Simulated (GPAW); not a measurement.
# LiPb (Pm-3m) in GPAW: convergence with plane-wave cutoff (eV)

Aim: find how far plane-wave cutoff (eV) must go before the results for LiPb settle, at PBE. This setting moves, with any that are tied to it; all else stays.

Everything below comes from runs of GPAW 26.7.0. Logs are shortened: lines on timing, memory, paths and dates and some standing lists are left out, and cuts for length are marked. The log counts tension as positive stress, the text compression.

## (1) Starting point

Symmetry: Pm-3m, No. 221, cubic system. Conventional cell: a = 3.522 Å, b = 3.522 Å, c = 3.522 Å, α = 90.00°, β = 90.00°, γ = 90.00°. Around Pb (site symmetry m-3m) lie 8 Li at 3.05 Å. Li (site symmetry m-3m) is surrounded by 8 Pb at 3.05 Å.

## (2) With plane-wave cutoff (eV) 300

Input file run.py:

```python
from ase.dft.bandgap import bandgap
from ase.io import read, write
from ase.units import GPa
from gpaw import GPAW, PW, setup_paths

setup_paths.insert(0, '.')

atoms = read('LiPb.xyz')

calc = GPAW(mode=PW(300),
            xc='PBE',
            kpts={'size': (8, 8, 8), 'gamma': True},
            occupations={'name': 'fermi-dirac', 'width': 0.05},
            setups={'Li': 'jth', 'Pb': 'jth'},
            nbands=-9,
            convergence={'density': 1e-05, 'energy': 1e-05},
            maxiter=100,
            txt='gpaw.txt')
atoms.calc = calc
energy = atoms.get_potential_energy()
forces = atoms.get_forces()
stress = atoms.get_stress()
calc.write('gs.gpw')
write('result.traj', atoms)
print(f'Energy: {energy:.6f} eV')
print('Forces (eV/A):')
print(forces.round(4))
print('Stress (GPa):', (stress / GPa).round(3))
print('Fermi level:', round(calc.get_fermi_level(), 4), 'eV')
print(f'Gap: {bandgap(calc)[0]:.4f} eV, direct: {bandgap(calc, direct=True)[0]:.4f} eV')
```

Input file LiPb.xyz:

```xyz
2
Lattice="3.5220000000 0.0000000000 0.0000000000 0.0000000000 3.5220000000 0.0000000000 0.0000000000 0.0000000000 3.5220000000" Properties=species:S:1:pos:R:3 pbc="T T T"
Pb     0.0000000000      0.0000000000      0.0000000000
Li     1.7610000000      1.7610000000      1.7610000000
```

Potentials or basis: JTH PAW 2.0, PBE, pw.

On the command line:

```sh
$ OMP_NUM_THREADS=1 python run.py
```

It took 6.3 s on 1 thread of Arm Neoverse V2, shared host; peak memory 0.13 GiB.

Results:

```
Free energy            : -5.2267 eV
Pressure               : -5.0 GPa
Band gap on the k mesh : none (metal or under the smearing width)
```

## (3) With plane-wave cutoff (eV) 350

Edit run.py of step 2 so:

```diff
@@ -9,3 +9,3 @@
 
-calc = GPAW(mode=PW(300),
+calc = GPAW(mode=PW(350),
             xc='PBE',
```

LiPb.xyz is that of step 2.

Potentials or basis: JTH PAW 2.0, PBE, pw.

On the command line:

```sh
$ OMP_NUM_THREADS=1 python run.py
```

It took 6.5 s on 1 thread of Arm Neoverse V2, shared host; peak memory 0.14 GiB.

What came out:

| Property | Result |
| --- | --- |
| Free energy | -5.4096 eV |
| Pressure | 1.1 GPa |
| Band gap on the k mesh | none (metal or under the smearing width) |

## (4) With plane-wave cutoff (eV) 400

Edit run.py of step 3 so:

```diff
@@ -9,3 +9,3 @@
 
-calc = GPAW(mode=PW(350),
+calc = GPAW(mode=PW(400),
             xc='PBE',
```

LiPb.xyz is that of step 3.

On the command line:

```sh
$ OMP_NUM_THREADS=1 python run.py
```

Run time: 11 s. Hardware: 1 thread of Arm Neoverse V2, shared host; peak memory 0.14 GiB.

What came out:

* Free energy: -5.4235 eV
* Pressure: 1.1 GPa
* Band gap on the k mesh: none (metal or under the smearing width)

## (5) With plane-wave cutoff (eV) 500

Edit run.py of step 4 so:

```diff
@@ -9,3 +9,3 @@
 
-calc = GPAW(mode=PW(400),
+calc = GPAW(mode=PW(500),
             xc='PBE',
```

LiPb.xyz is that of step 4.

On the command line:

```sh
$ OMP_NUM_THREADS=1 python run.py
```

It took 9.7 s on 1 thread of Arm Neoverse V2, shared host; peak memory 0.15 GiB.

Results:

```yaml
Free_energy: -5.5417 eV
Pressure: 0.4 GPa
Band_gap_on_the_k_mesh: none (metal or under the smearing width)
```

## (6) With plane-wave cutoff (eV) 600

Edit run.py of step 5 so:

```diff
@@ -9,3 +9,3 @@
 
-calc = GPAW(mode=PW(500),
+calc = GPAW(mode=PW(600),
             xc='PBE',
```

LiPb.xyz is that of step 5.

Potentials or basis: JTH PAW 2.0, PBE, pw.

On the command line:

```sh
$ OMP_NUM_THREADS=1 python run.py
```

It took 11 s on 1 thread of Arm Neoverse V2, shared host; peak memory 0.16 GiB.

Results (log left out):

```
Free energy            : -5.5864 eV
Pressure               : 1.4 GPa
Band gap on the k mesh : none (metal or under the smearing width)
```

## (7) With plane-wave cutoff (eV) 700

Edit run.py of step 6 so:

```diff
@@ -9,3 +9,3 @@
 
-calc = GPAW(mode=PW(600),
+calc = GPAW(mode=PW(700),
             xc='PBE',
```

LiPb.xyz is that of step 6.

On the command line:

```sh
$ OMP_NUM_THREADS=1 python run.py
```

It took 18 s on 1 thread of Arm Neoverse V2, shared host; peak memory 0.17 GiB.

It converged, with:

```yaml
Free_energy: -5.6047 eV
Pressure: 1.2 GPa
Band_gap_on_the_k_mesh: none (metal or under the smearing width)
```

## (8) With plane-wave cutoff (eV) 800

Edit run.py of step 7 so:

```diff
@@ -9,3 +9,3 @@
 
-calc = GPAW(mode=PW(700),
+calc = GPAW(mode=PW(800),
             xc='PBE',
```

LiPb.xyz is that of step 7.

On the command line:

```sh
$ OMP_NUM_THREADS=1 python run.py
```

Run time: 19 s. Hardware: 1 thread of Arm Neoverse V2, shared host; peak memory 0.18 GiB.

It converged, with:

- Free energy: -5.6216 eV
- Pressure: 1.5 GPa
- Band gap on the k mesh: none (metal or under the smearing width)

## (9) With plane-wave cutoff (eV) 1000

Edit run.py of step 8 so:

```diff
@@ -9,3 +9,3 @@
 
-calc = GPAW(mode=PW(800),
+calc = GPAW(mode=PW(1000),
             xc='PBE',
```

LiPb.xyz is that of step 8.

Potentials or basis: JTH PAW 2.0, PBE, pw.

On the command line:

```sh
$ OMP_NUM_THREADS=1 python run.py
```

Run time: 27 s. Hardware: 1 thread of Arm Neoverse V2, shared host; peak memory 0.2 GiB.

The run converged. Its results:

| Item | Value |
| --- | --- |
| Free energy | -5.6261 eV |
| Pressure | 1.5 GPa |
| Band gap on the k mesh | none (metal or under the smearing width) |

## (10) With plane-wave cutoff (eV) 1200

Edit run.py of step 9 so:

```diff
@@ -9,3 +9,3 @@
 
-calc = GPAW(mode=PW(1000),
+calc = GPAW(mode=PW(1200),
             xc='PBE',
```

LiPb.xyz is that of step 9.

Potentials or basis: JTH PAW 2.0, PBE, pw.

On the command line:

```sh
$ OMP_NUM_THREADS=1 python run.py
```

gpaw.txt:

```text
__  _  _
 | _ |_)|_||  |
 |__||  | ||/\| - 26.7.0

Input parameters:
  mode=PW(ecut=1200.0),
  convergence={'density': 1e-05, 'energy': 1e-05},
  kpts=MonkhorstPack(size=(8, 8, 8), gamma=True),
  maxiter=100,
  nbands=-9,
  occupations=Occupations(name='fermi-dirac', width=0.05),
  setups={'Li': 'jth', 'Pb': 'jth'},
  xc=XC(name='PBE')

Diagonalizing LCAO Hamiltonian
Converting LCAO to pw mode
   .--------.
  /|        |
 * |        |
 | |   Li   |
 | .--------.
 |/        /
 Pb-------*

Atoms  # Å, Bohr magnetons
|   | symbol |        x |        y |        z |    initial magnetic moments |
|---|--------|----------|----------|----------|-----------------------------|
| 0 |     Pb | 0.000000 | 0.000000 | 0.000000 | ( 0.0000,  0.0000,  0.0000) |
| 1 |     Li | 1.761000 | 1.761000 | 1.761000 | ( 0.0000,  0.0000,  0.0000) |

Unit cell  # Å
| periodic |        x |        y |        z |  lengths |    angles |
|----------|----------|----------|----------|----------|-----------|
|      yes | 3.522000 | 0.000000 | 0.000000 | 3.522000 | 90.000000 |
|      yes | 0.000000 | 3.522000 | 0.000000 | 3.522000 | 90.000000 |
|      yes | 0.000000 | 0.000000 | 3.522000 | 3.522000 | 90.000000 |

Number of symmetries: 48
Symmetry operations  # r_c * U_cc + t_c -> r_c
|    | kind |            matrix            |
|----|------|------------------------------|
|  0 |  E   |  1, 0, 0,  0, 1, 0,  0, 0, 1 |
|  1 |  σ   |  1, 0, 0,  0, 1, 0,  0, 0,-1 |
|  2 |  σ   |  1, 0, 0,  0, 0, 1,  0, 1, 0 |
|  3 |  C4  |  1, 0, 0,  0, 0, 1,  0,-1, 0 |
|  4 |  C4  |  1, 0, 0,  0, 0,-1,  0, 1, 0 |
|  5 |  σ   |  1, 0, 0,  0, 0,-1,  0,-1, 0 |
|  6 |  σ   |  1, 0, 0,  0,-1, 0,  0, 0, 1 |
|  7 |  C2  |  1, 0, 0,  0,-1, 0,  0, 0,-1 |
|  8 |  σ   |  0, 1, 0,  1, 0, 0,  0, 0, 1 |
|  9 |  C2  |  0, 1, 0,  1, 0, 0,  0, 0,-1 |
| 10 |  C3  |  0, 1, 0,  0, 0, 1,  1, 0, 0 |
| 11 |  S6  |  0, 1, 0,  0, 0, 1, -1, 0, 0 |
| 12 |  S6  |  0, 1, 0,  0, 0,-1,  1, 0, 0 |
| 13 |  C3  |  0, 1, 0,  0, 0,-1, -1, 0, 0 |
| 14 |  C4  |  0, 1, 0, -1, 0, 0,  0, 0, 1 |
[... 147 lines left out ...]
  Fourier metric: weight=20.0, sigma=0.015

occupation numbers:
  Fermi-Dirac:
    width: 0.0500  # eV

poisson solver:
  ecut: 9600.0  # eV

xc functional:
  name: PBE with 2 nearest neighbor stencil

convergence criteria:
- Maximum integral of absolute [dens]ity change: 1e-05 electrons / valence electron
- Maximum [total energy] change in last 3 cyles: 1e-05 eV / valence electron
- Maximum integral of absolute [eigenst]ate change: 4e-08 eV^2 / valence electron
maximum number of iterations: 100

SCF iterations
|iter     | |      energy | eigst |  dens |
|---------|-|-------------|-------|-------|
|iter:   1| |  -33.891922 | +0.52 |       |
|iter:   2| |  -29.530345 | -1.06 | -0.34 |
|iter:   3| |   -5.753733 | +0.18 | -0.37 |
|iter:   4| |   -5.624865 | -1.37 | -1.06 |
|iter:   5| |   -5.625444 | -2.12 | -1.47 |
|iter:   6| |   -5.625901 | -3.44 | -2.66 |
|iter:   7| |   -5.626006 | -4.52 | -3.16 |
|iter:   8| |   -5.626006c| -5.72 | -3.91 |
|iter:   9| |   -5.626006c| -6.62 | -4.27 |
|iter:  10| |   -5.626006c| -7.45c| -5.19c|

Converged in 10 steps
Energy contributions relative to reference atoms: (reference = -568428.442905)

Energy contributions:
  Kinetic:           5.479750
  Coulomb:          -4.454135
  Zero:             -0.006101
  External:          0.000000
  Xc:               -6.640400
  Entropy:          -0.010241
  Spinorbit:         0.000000
  ----------------------------
  Free energy:      -5.631127
  Extrapolated:     -5.626006

dipole moment: (-13.224582, -13.224582, -13.224582)  # |e|*Ang

Fermi level: 5.300
Eigenvalues  # (at kpt = [0.000, 0.000, 0.000])
| band index |      eig [eV] | occ [0-2] |
|------------|---------------|-----------|
|          0 |       -41.302 |     2.000 |
|          1 |       -11.540 |     2.000 |
|          2 |       -11.540 |     2.000 |
|          3 |       -11.281 |     2.000 |
|          4 |       -11.281 |     2.000 |
|          5 |       -11.281 |     2.000 |
|          6 |        -5.198 |     2.000 |
|          7 |         7.658 |     0.000 |
|          8 |         7.658 |     0.000 |
|          9 |         7.658 |     0.000 |
|         10 |        10.899 |     0.000 |
|         11 |        11.900 |     0.000 |
|         12 |        11.900 |     0.000 |
|         13 |        18.208 |     0.000 |
|         14 |        18.208 |     0.000 |
|        ... |               |           |
|         16 |        20.726 |     0.000 |

No gap
No difference between direct/indirect transitions

Forces  # eV/Ang
|        x |       y |        z |
|----------|---------|----------|
|  0.00000 | 0.00000 |  0.00000 |  # Pb   0
| -0.00000 | 0.00000 | -0.00000 |  # Li   1

Stress tensor  # eV/Ang^3
|         x |         y |         z |
|-----------|-----------|-----------|
| -0.010134 |  0.000000 |  0.000000 |
|  0.000000 | -0.010134 |  0.000000 |
|  0.000000 |  0.000000 | -0.010134 |

# Writing to gs.gpw (mode='')
```

Wall time 36 s (1 thread of Arm Neoverse V2, shared host); peak memory 0.24 GiB.

Results:

```
Free energy            : -5.6311 eV
Pressure               : 1.6 GPa
Band gap on the k mesh : none (metal or under the smearing width)
```

## (11) Summary

| plane-wave cutoff (eV) | energy less the tightest run, at zero smearing (meV/atom) | pressure (GPa) | SCF cycles | CPU time (s) | peak memory (GiB) |
| --- | --- | --- | --- | --- | --- |
| 300 | 202.22 | -5.04 | 10 | 6.3 | 0.13 |
| 350 | 110.78 | 1.14 | 10 | 6.5 | 0.14 |
| 400 | 103.83 | 1.07 | 10 | 11 | 0.14 |
| 500 | 44.72 | 0.38 | 10 | 9.7 | 0.15 |
| 600 | 22.35 | 1.43 | 10 | 11 | 0.16 |
| 700 | 13.20 | 1.23 | 10 | 18 | 0.17 |
| 800 | 4.75 | 1.49 | 10 | 19 | 0.18 |
| 1000 | 2.52 | 1.53 | 10 | 27 | 0.2 |
| 1200 | 0.00 | 1.62 | 10 | 36 | 0.24 |

Against the tightest run, the pressure stays within 0.1 GPa from 1000 on. Not settled before the last step: the energy (to 1 meV/atom). The tightest run that finished is the yardstick and may itself not be fully converged.

Caveats: the program truncates these outside data sets.
